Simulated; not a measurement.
**K2S: the effect of functional**

The system is K2S.

```
CELL_PARAMETERS angstrom
0.00000 3.65684 3.65684
3.65684 0.00000 3.65684
3.65684 3.65684 0.00000
ATOMIC_POSITIONS crystal
K 0.25000 0.25000 0.25000
K 0.75000 0.75000 0.75000
S 0.00000 0.00000 0.00000
```

The cell is a database's computed one.

The cell isn't the ideal one: volume scaled by 0.96.

Alike in all runs:

| Property | Result |
| --- | --- |
| Program | unnamed code |
| Task | single point |
| Potentials or basis | all-electron LAPW, scalar-relativistic |
| Basis error allowed | 0.002 eV/atom |
| k mesh | 6 × 6 × 6 |
| Occupations | fermi-dirac, width 0.05 eV |
| Spin | no spin polarisation |

One run gave: gap on the mesh 2.37 eV; pressure 0.2 GPa. Which functional did it use?
A. LDA
B. PBEsol
C. r2SCAN

B.

| functional | cutoff | gap on the mesh (eV) | pressure (GPa) |
| --- | --- | --- | --- |
| LDA | 122 eV (chosen from the basis error) | 2.19 | -1.1 |
| PBEsol | 123 eV (chosen from the basis error) | 2.37 | 0.2 |
| r2SCAN | 123 eV (chosen from the basis error) | 2.85 | 0.8 |

A k mesh can miss the band edges.

Wall times with 3 atoms in the input: PBEsol single point, 1.8 s; LDA single point, 1.8 s; r2SCAN single point, 2.7 s. They ran on 2 threads of Arm Neoverse V1. This isn't a like-for-like benchmark. The hosts were shared with other jobs. The program was a development build.
